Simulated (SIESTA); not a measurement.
Runs of SIESTA 5.4.2 on NbRh. The cell holds a slab with vacuum, 6 atoms: a = 2.842 Å, b = 2.842 Å, c = 24.523 Å, α = 90.00°, β = 90.00°, γ = 90.00°. 

```tsv
potentials or basis	gap on the mesh (eV)	largest force (eV/Å)
unnamed code (PBE files), DZP (energy shift 0.003 Ry; two zetas on semicore shells)	none	-
SG15 1.2 (PBE files) or PseudoDojo by element, DZP (energy shift 0.003 Ry; two zetas on semicore shells)	none	(a)
SPMS 1.0 (PBE files) or PseudoDojo by element, DZP (energy shift 0.003 Ry; two zetas on semicore shells)	none	0.88
PseudoDojo 0.4 stringent (PBE files), DZP (energy shift 0.003 Ry; two zetas on semicore shells)	none	0.84
PseudoDojo 0.4 standard (PBE files), DZP (energy shift 0.003 Ry; two zetas on semicore shells)	none	0.84
PseudoDojo 0.5 standard (PBE files), DZP (energy shift 0.003 Ry; two zetas on semicore shells)	none	0.84
```

Alike in all rows: task single point; level PBE; no spin polarisation; cell as given; k mesh 9 × 9 × 1; smearing fermi-dirac 0.05 eV; grid cutoff 800 Ry; energy shift 0.003 Ry.

Task: Estimate the missing entries.

Result: (a) 0.93.

Caveats: the basis of atomic orbitals isn't converged, which shifts pressures, moduli and gaps; the forces don't sum to zero, a sign of grid noise (some runs); the valence orbitals were made in a potential fitted to the semicore shell under them, which widens gaps by tenths of an eV or more (some runs).

A k mesh can miss the band edges, and the runs leave out spin-orbit coupling on Nb, Rh.

A gap of «none» marks a metal or a gap under the smearing width.

Cost: 6 timed runs behind this (PBE single point; inputs of 6 atoms) took 3.1 to 5.1 min of wall time each (median 5 min), on one thread of Arm Neoverse V2. Launch command of the longest: `siesta < NbRh.fdf > NbRh.out 2>&1`. The hosts were shared with other jobs, which can slow a run.
